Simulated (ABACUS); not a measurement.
# CrB2 (P6/mmm) in ABACUS: reference runs

Aim: a first look at CrB2 with PBEsol, on the cell as given and on a disturbed one.

All numbers are computed with ABACUS 3.10.1; they aren't measurements. Logs are shortened: lines on timing, memory, paths and dates and some standing lists are left out, and cuts for length are marked.

**1. The structure**

Symmetry: P6/mmm, No. 191, hexagonal system. Conventional cell: a = 2.970 Å, b = 2.970 Å, c = 3.070 Å, α = 90.00°, β = 90.00°, γ = 120.00°. Cr (site symmetry 6/mmm) has 12 B at 2.30 Å as nearest neighbours. Around B (site symmetry -6m2) lie 3 B at 1.71 Å.

**2. Single point, PBEsol, collinear spin, ferromagnetic start**

Input file INPUT:

```
INPUT_PARAMETERS
suffix              CrB2
calculation         scf
basis_type          pw
pseudo_dir          ./
symmetry            1
dft_functional      pbesol
ecutwfc             95
pseudo_rcut         7
nspin               2
nbands              16
ks_solver           dav
smearing_method     fd
smearing_sigma      0.00367493
scf_thr             1e-08
scf_nmax            100
mixing_type         broyden
mixing_beta         0.4
cal_force           1
cal_stress          1
out_chg             1
out_pot             2
out_elf             1
```

Input file STRU:

```
ATOMIC_SPECIES
Cr 51.9961 Cr.upf
B 10.8100 B.upf

LATTICE_CONSTANT
1.8897261246

LATTICE_VECTORS
2.9700000000 0.0000000000 0.0000000000
-1.4850000000 2.5720954492 0.0000000000
0.0000000000 0.0000000000 3.0700000000

ATOMIC_POSITIONS
Direct

Cr
0.0
1
0.0000000000 0.0000000000 0.0000000000 1 1 1 mag 3

B
0.0
2
0.6666666667 0.3333333333 0.5000000000 1 1 1 mag 0
0.3333333333 0.6666666667 0.5000000000 1 1 1 mag 0
```

Input file KPT:

```
K_POINTS
0
Gamma
10 10 9 0 0 0
```

Potentials or basis: PseudoDojo NC SR 0.4.1 PBEsol standard, plane waves.

Command:

```bash
> OMP_NUM_THREADS=1 mpirun -np 4 abacus > log
```

running log:

```text
ABACUS v3.10.1

               Atomic-orbital Based Ab-initio Computation at UStc

 ------------------------------------------------------------------------------------

 READING GENERAL INFORMATION
                           global_out_dir = OUT.CrB2/
                           global_in_card = INPUT
                               pseudo_dir = ./
                              orbital_dir =
                                    DSIZE = 4
                                    GSIZE = 1

 READING UNITCELL INFORMATION
                                    ntype = 2
                  lattice constant (Bohr) = 1.88973
              lattice constant (Angstrom) = 1

 READING ATOM TYPE 1
                               atom label = Cr
                      L=0, number of zeta = 1
                      L=1, number of zeta = 1
                      L=2, number of zeta = 1
             number of atom for this type = 1
               magnetization of element 1 = 3

 READING ATOM TYPE 2
                               atom label = B
                      L=0, number of zeta = 1
                      L=1, number of zeta = 1
                      L=2, number of zeta = 1
             number of atom for this type = 2
               magnetization of element 2 = 0

                        TOTAL ATOM NUMBER = 3
DIRECT COORDINATES
    atom                   x                   y                   z     mag                  vx                  vy                  vz
taud_Cr1            0.0000000000        0.0000000000        0.0000000000  3.0000        0.0000000000        0.0000000000        0.0000000000
taud_B1            0.6666666667        0.3333333333        0.5000000000  0.0000        0.0000000000        0.0000000000        0.0000000000
taud_B2            0.3333333333        0.6666666667        0.5000000000  0.0000        0.0000000000        0.0000000000        0.0000000000

                          Volume (Bohr^3) = 158.263
                             Volume (A^3) = 23.4521

 Lattice vectors: (Cartesian coordinate: in unit of a_0)
                +2.97                  +0                  +0
               -1.485             +2.5721                  +0
                   +0                  +0               +3.07
 Reciprocal vectors: (Cartesian coordinate: in unit of 2 pi/a_0)
              +0.3367           +0.194394                  -0
                   -0           +0.388788                  -0
                   +0                  -0           +0.325733
 The esolver type has been set to : ksdft_pw

                PAO radial cut off (Bohr) = 7

 Read in pseudopotential file is Cr.upf
                     pseudopotential type = NC
          exchange-correlation functional = PBESOL
                 nonlocal core correction = 1
                        valence electrons = 14
                                     lmax = 2
                           number of zeta = 4
                     number of projectors = 6
                           L of projector = 0
[... 5 lines left out ...]
                PAO radial cut off (Bohr) = 7

 Read in pseudopotential file is B.upf
                     pseudopotential type = NC
          exchange-correlation functional = PBESOL
                 nonlocal core correction = 1
                        valence electrons = 3
                                     lmax = 1
                           number of zeta = 2
                     number of projectors = 4
                           L of projector = 0
                           L of projector = 0
                           L of projector = 1
                           L of projector = 1
     initial pseudo atomic orbital number = 18
 The readin total magnetization is 3

 SETUP THE ELECTRONS NUMBER
            electron number of element Cr = 14
      total electron number of element Cr = 14
             electron number of element B = 3
       total electron number of element B = 6
            AUTOSET number of electrons:  = 20
                           occupied bands = 10
                                   NBANDS = 16
                                   NLOCAL = 27

%%%%%%%%%%%%%%%%%%%%%%%%%%%%%%%%%%%%%%%%%%%%%%%%%%%%%%%%%%%%%%%%%%%%%%%%%%%%%%%%%%%%%%%%%%%%%%%%%%%%%%%%%%
 Warning: the number of valence electrons in pseudopotential > 6 for Cr: [Ar] 3d5 4s1
 Pseudopotentials with additional electrons can yield (more) accurate outcomes, but may be less efficient.
 If you're confident that your chosen pseudopotential is appropriate, you can safely ignore this warning.
%%%%%%%%%%%%%%%%%%%%%%%%%%%%%%%%%%%%%%%%%%%%%%%%%%%%%%%%%%%%%%%%%%%%%%%%%%%%%%%%%%%%%%%%%%%%%%%%%%%%%%%%%%

 SETUP THE PLANE WAVE BASIS
 energy cutoff for charge/potential (unit:Ry) = 380
            fft grid for charge/potential = [ 36, 36, 36 ]
                        fft grid division = [ 1, 1, 1 ]
        big fft grid for charge/potential = [ 36, 36, 36 ]
                                     nbxx = 11664
                                     nrxx = 11664

 SETUP PLANE WAVES FOR CHARGE/POTENTIAL
                    number of plane waves = 19697
                         number of sticks = 823

 PARALLEL PW FOR CHARGE/POTENTIAL
     PROC   COLUMNS(POT)             PW
        1            206           4926
        2            206           4924
        3            205           4923
        4            206           4924
 --------------- sum -------------------
        4            823          19697
                            number of |g| = 868
                                  max |g| = 34.3721
                                  min |g| = 0

----------- Double Check Mixing Parameters Begin ------------
mixing_type: broyden
mixing_beta: 0.4
mixing_gg0: 1
mixing_gg0_min: 0.1
mixing_beta_mag: 1.6
mixing_gg0_mag: 0
mixing_ndim: 8
----------- Double Check Mixing Parameters End ------------

 LATTICE VECTORS: (CARTESIAN COORDINATE: IN UNIT OF A0)
                +2.97                  +0                  +0
               -1.485             +2.5721                  +0
                   +0                  +0               +3.07
                       right hand lattice = 1
                                   NORM_A = 2.97
                                   NORM_B = 2.97
                                   NORM_C = 3.07
                           ALPHA (DEGREE) = 90
                           BETA  (DEGREE) = 90
                           GAMMA (DEGREE) = 120

 The lattice vectors have been changed (STRU_SIMPLE.cif)

(for optimal symmetric configuration:)
                             BRAVAIS TYPE = 4
                     BRAVAIS LATTICE NAME = 04. Hexagonal cell
                                    ibrav = 4
                                    IBRAV = 4
                                  BRAVAIS = HEXAGONAL CELL
                       LATTICE CONSTANT A = 2.97
                                C/A RATIO = 1.03367
Original cell was already a primitive cell.
                        ROTATION MATRICES = 24
              PURE POINT GROUP OPERATIONS = 24
                   SPACE GROUP OPERATIONS = 24
                                       C2 = 7
                                       C3 = 2
                                       C4 = 0
                                       C6 = 2
                                       S1 = 7
                                       S3 = 2
                                       S4 = 0
                                       S6 = 2
                              POINT GROUP = D_6h
                                       C2 = 7
                                       C3 = 2
                                       C4 = 0
                                       C6 = 2
                                       S1 = 7
                                       S3 = 2
                                       S4 = 0
                                       S6 = 2
               POINT GROUP IN SPACE GROUP = D_6h

 SETUP K-POINTS
                                    nspin = 2
                   Input type of k points = Monkhorst-Pack(Gamma)
                                   nkstot = 900
                       right hand lattice = 1
(for reciprocal lattice: )
                             BRAVAIS TYPE = 4
                     BRAVAIS LATTICE NAME = 04. Hexagonal cell
                                    ibrav = 4
                       right hand lattice = 1
(for k-lattice: )
                             BRAVAIS TYPE = 4
                     BRAVAIS LATTICE NAME = 04. Hexagonal cell
                                    ibrav = 4
                       right hand lattice = 1
                        ROTATION MATRICES = 24
                               nkstot_ibz = 70
K-POINTS REDUCTION ACCORDING TO SYMMETRY
     IBZ    DIRECT_X    DIRECT_Y    DIRECT_Z  WEIGHT  ibz2bz
       1  0.00000000  0.00000000  0.00000000  0.0011       0
       2 -0.10000000  0.10000000  0.00000000  0.0067       1
       3 -0.20000000  0.20000000  0.00000000  0.0067       2
       4 -0.30000000  0.30000000  0.00000000  0.0067       3
       5 -0.40000000  0.40000000  0.00000000  0.0067       4
       6  0.50000000  0.50000000  0.00000000  0.0033       5
[... 22 lines left out ...]
      29  0.00000000  0.00000000  0.22222222  0.0022     200
      30 -0.10000000  0.10000000  0.22222222  0.0133     201
[... 40 further k points ...]

                               nkstot now = 70
[... K-POINTS DIRECT COORDINATES: 70 rows ...]

           k-point number in this process = 70
       minimum distributed K point number = 70
[... stars of the k points ...]
                             nks(nspin=2) = 140
                          nkstot(nspin=2) = 140

[... K-POINTS CARTESIAN COORDINATES: 140 rows ...]

[... K-POINTS DIRECT COORDINATES: 140 rows ...]

 SETUP PLANE WAVES FOR WAVE FUNCTIONS
     energy cutoff for wavefunc (unit:Ry) = 95
              fft grid for wave functions = [ 36, 36, 36 ]
                    number of plane waves = 3489
                         number of sticks = 253

 PARALLEL PW FOR WAVE FUNCTIONS
     PROC   COLUMNS(POT)             PW
        1             63            871
        2             63            871
        3             64            876
        4             63            871
 --------------- sum -------------------
        4            253           3489

 SETUP NONLOCAL PSEUDOPOTENTIALS IN PLANE WAVE BASIS
 Cr non-local projectors:
 projector 1 L=0
 projector 2 L=0
 projector 3 L=1
 projector 4 L=1
 projector 5 L=2
 projector 6 L=2
 B non-local projectors:
 projector 1 L=0
 projector 2 L=0
 projector 3 L=1
 projector 4 L=1
      TOTAL NUMBER OF NONLOCAL PROJECTORS = 34

 Init Non-Local PseudoPotential table :
 Init Non-Local-Pseudopotential done.

                                     npwx = 617

 Make real space PAO into reciprocal space.
       max mesh points in Pseudopotential = 701
     dq(describe PAO in reciprocal space) = 0.01
                                    max q = 1174

 number of pseudo atomic orbitals for Cr is 4
WARNING: norm of atomic wavefunction # 3 of atomic type Cr is 0.999203, renormalized
WARNING: norm of atomic wavefunction # 4 of atomic type Cr is 0.990419, renormalized

 number of pseudo atomic orbitals for B is 2
WARNING: norm of atomic wavefunction # 1 of atomic type B is 0.999867, renormalized
WARNING: norm of atomic wavefunction # 2 of atomic type B is 0.997368, renormalized

 -------------------------------------------
 SELF-CONSISTENT
 -------------------------------------------
                                 init_chg = atomic

 PW ALGORITHM --------------- ION=   1  ELEC=   1--------------------------------
          total magnetism (Bohr mag/cell) = 1.12605
       absolute magnetism (Bohr mag/cell) = 1.19946
                        nelec for spin up = 10.563
                      nelec for spin down = 9.43697
[... 257 lines left out ...]
 Density error is 9.44425836123e-11
                          Error Threshold = 9.59217192898e-11
----------------------------------------------------------
     Energy           Rydberg                 eV
----------------------------------------------------------
 E_KohnSham     -189.6318508402      -2580.0736937133
 E_KS(sigma->0) -189.6312615145      -2580.0656755249
 E_Harris       -189.6318246533      -2580.0733374216
 E_band         -10.1031202756       -137.4600033269
 E_one_elec     -66.7861936115       -908.6727808474
 E_Hartree      44.7309731543        608.5961119839
 E_xc           -31.2094677461       -424.6265928943
 E_Ewald        -136.3659839854      -1855.3543955787
 E_entropy(-TS) -0.0011786515        -0.0160363768
 E_descf        0.0000000000         0.0000000000
 E_exx          0.0000000000         0.0000000000
 E_Fermi        1.2125517849         16.4976133953
----------------------------------------------------------

 charge density convergence is achieved
 final etot is -2580.0736937 eV
 EFERMI = 16.497613395 eV
The vacuum level is 9.913665276 eV

 STATE ENERGY(eV) AND OCCUPATIONS    NSPIN == 2
SPIN UP :
 1/70 kpoint (Cartesian) = 0.0000 0.0000 0.0000 (609 pws)
       1       -55.9579     0.00111111
       2       -27.5103     0.00111111
       3       -27.3605     0.00111111
       4       -27.3605     0.00111111
       5        1.74202     0.00111111
       6        12.6168     0.00111111
[... 8 lines left out ...]
      15        21.7221    4.63652e-49
      16        24.4253    1.53645e-72
[... 76 lines left out ...]
       3       -27.4845     0.00333333
       4       -27.4020     0.00333333
       5        5.99887     0.00333333
       6        6.18888     0.00333333
[... 8 lines left out ...]
      15        23.7310    4.94503e-66
      16        23.8625    3.56921e-67

[... levels at 134 further k points ...]

------------------------------------------------------------------------------------------
 TOTAL-FORCE (eV/Angstrom)
------------------------------------------------------------------------------------------
                       Cr1         0.0000000000         0.0000000000         0.0000000000
                        B1         0.0000000000         0.0000000000         0.0000000000
                        B2         0.0000000000         0.0000000000         0.0000000000
------------------------------------------------------------------------------------------

----------------------------------------------------------------
 TOTAL-STRESS (KBAR)
----------------------------------------------------------------
       -77.8969130921        -0.0000000000        -0.0000000000
        -0.0000000000       -77.8969130945        -0.0000000000
         0.0000000000        -0.0000000000      -131.1781444941
----------------------------------------------------------------
 TOTAL-PRESSURE: -95.657324 KBAR

 --------------------------------------------
 !FINAL_ETOT_IS -2580.0736937132701314 eV
 --------------------------------------------
```

It took 62 s on 4 MPI ranks of Intel Xeon Platinum 8259CL at 2.50GHz (Skylake/Cascade Lake), shared host; peak memory 0.32 GiB.

What came out:

```
Free energy            : -2580.0737 eV
Pressure               : -9.6 GPa
Band gap on the k mesh : none (metal or under the smearing width)
Net moment             : 1.33 μB per cell
Absolute moment        : 1.44 μB per cell
```

Levels at points of the mesh, in eV from the Fermi level:
Spin up:
```
           k point  band 8  band 9  band 10  band 11  band 12  band 13  band 14
(0.00, 0.00, 0.00)   -3.77   -2.81    -0.54    -0.54     2.08     2.08     5.22
(0.50, 0.50, 0.00)   -4.06   -3.85    -0.91    -0.09     0.41     3.38     5.67
```
Spin down:
| k point | band 5 | band 6 | band 7 | band 8 | band 9 | band 10 | band 11 | band 12 | band 13 | band 14 |
| --- | --- | --- | --- | --- | --- | --- | --- | --- | --- | --- |
| (0.00, 0.00, 0.00) | -14.69 | -3.38 | -3.38 | -2.78 | -2.48 | 0.53 | 0.53 | 2.86 | 2.86 | 5.30 |
| (0.50, 0.50, 0.00) | -10.35 | -10.29 | -4.06 | -3.65 | -2.80 | 0.11 | 1.29 | 2.04 | 3.38 | 6.26 |

Caveat: a cell with one magnetic atom can't hold antiferromagnetic order, which such compounds often take.

**3. Single point, PBEsol, collinear spin, ferromagnetic start (atoms moved at random, drawn with an rms of 0.05 Å)**

INPUT, as its differences from that of step 2:

```diff
@@ -20,4 +20,2 @@
 cal_stress          1
-out_chg             1
-out_pot             2
-out_elf             1
+kpar                4
```

Input file STRU:

```
ATOMIC_SPECIES
Cr 51.9961 Cr.upf
B 10.8100 B.upf

LATTICE_CONSTANT
1.8897261246

LATTICE_VECTORS
2.9700000000 0.0000000000 0.0000000000
-1.4850000000 2.5720954492 0.0000000000
0.0000000000 0.0000000000 3.0700000000

ATOMIC_POSITIONS
Direct

Cr
0.0
1
0.0098560000 0.0203000000 0.0028220000 1 1 1 mag 3

B
0.0
2
0.6674140000 0.3411650000 0.4848620000 1 1 1 mag 0
0.3331070000 0.6536600000 0.5138220000 1 1 1 mag 0
```

KPT is that of step 2.

Potentials or basis: PseudoDojo NC SR 0.4.1 PBEsol standard, plane waves.

Command:

```bash
> OMP_NUM_THREADS=1 mpirun -np 4 abacus > log
```

Run time: 4.5 min. Hardware: 4 MPI ranks of Intel Xeon Platinum 8259CL at 2.50GHz (Skylake/Cascade Lake), shared host; peak memory 0.96 GiB.

It converged, with:

```
Free energy            : -2580.0069 eV
Pressure               : -8.7 GPa
Largest force          : 1.330 eV/Å
Band gap on the k mesh : none (metal or under the smearing width)
Net moment             : 1.33 μB per cell
Absolute moment        : 1.44 μB per cell
```

Forces on the atoms (eV/Å):
```
Cr   0.039 -0.559 -0.088
B    0.530 -0.576  0.485
B   -0.569  1.135 -0.396
```

Stress tensor (GPa, compression positive):
```
 -4.78  -1.63   0.02
 -1.63  -9.08  -0.06
  0.02  -0.06 -12.25
```

Levels at points of the mesh, in eV from the Fermi level:
Spin up:
```tsv
k point	band 8	band 9	band 10	band 11	band 12	band 13	band 14
(0.00, 0.00, 0.00)	-3.66	-2.79	-0.55	-0.51	1.83	2.35	4.72
(0.50, 0.00, 0.00)	-4.12	-3.59	-0.93	-0.09	0.42	3.33	5.67
(0.00, 0.50, 0.00)	-4.19	-3.82	-0.90	-0.08	0.42	3.65	5.61
(0.50, 0.50, 0.00)	-4.01	-3.56	-0.95	-0.08	0.42	2.99	5.77
```
Spin down:
```csv
k point,band 7,band 8,band 9,band 10,band 11,band 12
"(0.00, 0.00, 0.00)",-3.14,-2.77,-2.49,0.49,0.57,2.65
"(0.50, 0.00, 0.00)",-4.07,-3.68,-2.70,0.07,1.29,2.04
"(0.00, 0.50, 0.00)",-4.18,-3.82,-2.82,0.13,1.31,2.05
"(0.50, 0.50, 0.00)",-3.96,-3.54,-2.67,0.05,1.28,2.03
```

Caveat: a cell with one magnetic atom can't hold antiferromagnetic order, which such compounds often take.
